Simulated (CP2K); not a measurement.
Runs of CP2K 2026.2 on TiClO. Symmetry: Pmmn, No. 59, orthorhombic system. The conventional cell has a = 3.380 Å, b = 3.790 Å, c = 8.030 Å, α = 90.00°, β = 90.00°, γ = 90.00°. Ti (site symmetry mm2) has 2 O at 1.95 Å as nearest neighbours. Cl (site symmetry mm2) is surrounded by 2 Ti at 2.32 Å. Around O (site symmetry mm2) lie 2 Ti at 1.95 Å. 

```tsv
level	potentials or basis	smearing	EPS_DEFAULT	NGRIDS	points a segment of the path (NPOINTS)	bands added on the path	CUTOFF of the grids	gap on the mesh (eV)	pressure (GPa)	largest force (eV/Å)
r2SCAN	POTENTIAL_UZH Ti GTH-SCAN-q12, Cl GTH-SCAN-q7, O GTH-SCAN-q6; TZVP-MOLOPT-SCAN-GTH basis	fermi-dirac 0.1 eV	1.0E-10	4	10	2	850 Ry	none	0.7	1.69
PBE	POTENTIAL_UZH Ti GTH-PBE-q12, Cl GTH-PBE-q7, O GTH-PBE-q6; TZVP-MOLOPT-PBE-GTH basis	fermi-dirac 0.05 eV	1.0E-9	5	8	4	600 Ry	none	2.6	(a)
PBEsol	POTENTIAL_UZH Ti GTH-PBE-q12, Cl GTH-PBE-q7, O GTH-PBE-q6; TZVP-MOLOPT-PBE-GTH basis	fermi-dirac 0.1 eV	1.0E-9	5	10	6	600 Ry	none	(b)	1.77
LDA	GTH_POTENTIALS Ti GTH-PADE-q12, Cl GTH-PADE-q7, O GTH-PADE-q6; TZVP-MOLOPT-PBE-GTH basis	fermi-dirac 0.05 eV	1.0E-9	5	8	6	600 Ry	none	-5.1	(c)
```

Alike in all rows: task band structure; no spin polarisation; cell as given; k mesh 8 × 7 × 4.

Q: Estimate the missing entries.

A: (a) 1.64; (b) -0.9; (c) 1.94.

Caveats: the cell's inner coordinates are idealised or old, which leaves forces on the atoms; the basis of atomic orbitals isn't converged, which shifts pressures, moduli and gaps; semilocal functionals often make such compounds metallic where correlation or magnetic order opens a gap, which also shifts bond lengths; this functional lacks dispersion, which binds the layers, so the pressure and a relaxed spacing across them are unreliable (some runs); the potentials were made for another functional, which shifts forces and pressure (some runs).

A gap of «none» marks a metal or a gap under the smearing width.

Wall times with 6 atoms in the input: PBEsol band structure, 52 s; PBE band structure, 52 s; LDA band structure, 56 s; r2SCAN band structure, 2.1 min. They ran on 2 threads of Arm Neoverse V2. Launch command: `OMP_NUM_THREADS=2 cp2k.psmp -i ticlo_bands.inp -o ticlo_bands.out`. Each time covers all that its run computed. The hosts were shared, so the times are rough.
